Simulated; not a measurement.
Runs of the program on Ti2CN. Symmetry: R-3m, No. 166, trigonal system. Conventional cell: a = 3.027 Å, b = 3.027 Å, c = 14.867 Å, α = 90.00°, β = 90.00°, γ = 120.00°. Ti (site symmetry 3m) has 3 C at 2.14 Å and 3 N at 2.15 Å as nearest neighbours. N (site symmetry -3m) has 6 Ti at 2.15 Å as nearest neighbours. C (site symmetry -3m) is surrounded by 6 Ti at 2.14 Å. The cell comes from a database or a generator and needn't be the stable form of this composition.

```tsv
task	level	U	cell	k mesh	cutoff (eV)	hubbard projectors	double counting	points for each segment of the path	mesh quality	gap on the mesh (eV)	pressure (GPa)	V0 of scaled cells (Å³/atom)	B0 (GPa)	largest force (eV/Å)
equation of state	LDA	-	as given	10 × 10 × 10	420	-	-	-	not flagged	-	-	9.37	302	-
projected density of states	PBEsol+U	Ti d U = 5 eV	as given	10 × 10 × 10	420	ortho-atomic (the default)	fll (the default)	-	not flagged	none	0.6	-	-	0.04
projected density of states	PBEsol+U	Ti d U = 4 eV	as given	10 × 10 × 10	420	ortho-atomic (the default)	fll (the default)	-	not flagged	none	-1.0	-	-	0.01
relaxation of cell and atoms	PBE0	-	relaxed	6 × 6 × 6	420	-	-	-	coarse	none	-	-	-	-
band structure	r2SCAN	-	as given	10 × 10 × 10	500	-	-	14	not flagged	none	-1.0	-	-	-
equation of state	PBEsol	-	as given	10 × 10 × 10	420	-	-	-	not flagged	-	-	9.59	(b)	-
equation of state	r2SCAN	-	as given	10 × 10 × 10	500	-	-	-	not flagged	-	-	9.80	281	-
projected density of states	PBEsol+U	Ti d U = 8 eV	as given	10 × 10 × 10	420	ortho-atomic (the default)	fll (the default)	-	not flagged	none	6.0	-	-	0.13
projected density of states	PBEsol+U	Ti d U = 3 eV	as given	10 × 10 × 10	420	ortho-atomic (the default)	fll (the default)	-	not flagged	none	-2.5	-	-	0.02
projected density of states	PBEsol+U	Ti d U = 6 eV	as given	10 × 10 × 10	420	ortho-atomic (the default)	fll (the default)	-	not flagged	none	2.3	-	-	0.07
single point	PBE0	-	as given	8 × 8 × 8	420	-	-	-	not flagged	none	-	-	-	(a)
projected density of states	PBEsol+U	Ti d U = 2 eV	as given	10 × 10 × 10	420	ortho-atomic (the default)	fll (the default)	-	not flagged	none	-4.0	-	-	0.05
```

Alike in all rows: potentials or basis built-in PAW; no spin polarisation; smearing fermi-dirac 0.05 eV.

Estimate the missing entries.

(a) 0.10; (b) 285.

Caveats: some runs use coarse meshes; the PAW data sets come from PBE, with cores solved anew for the run's functional, which leaves a small shift of forces and pressure; U without spin polarisation on a metal has little footing (some runs); the density of states is complete only up to the lowest level of the last band computed (some runs); the cell was scaled at fixed shape and fractional positions, which overstates the stiffness of a crystal with free parameters, most of all of layers and chains (some runs); the plane-wave basis is chosen anew once the cell has moved, so the energies of steps on either side of that aren't comparable (some runs).

A k mesh can miss the band edges.

A gap of «none» marks a metal or a gap under the smearing width.

Not every run made on this cell is shown here.

Timing: 12 timed runs behind this (inputs of 4 atoms) took 11 s to 2.7 min of wall time each (median 11 s), on 1 to 2 threads of various AMD EPYC, Arm Neoverse and Intel Xeon processors, plus one NVIDIA H100 GPU for 2 of the runs. Among them: r2SCAN band structure, 11 s on 2 threads; LDA equation of state, 23 s on 2 threads; r2SCAN equation of state, 49 s on 2 threads; PBEsol equation of state, 51 s on one thread; PBE0 single point, 64 s on one NVIDIA H100 GPU, with 2 threads; PBE0 cell relaxation, 2.7 min on one NVIDIA H100 GPU, with 2 threads. Each time covers all that its run computed. The hosts were shared, so the times are rough. The program was a development build.
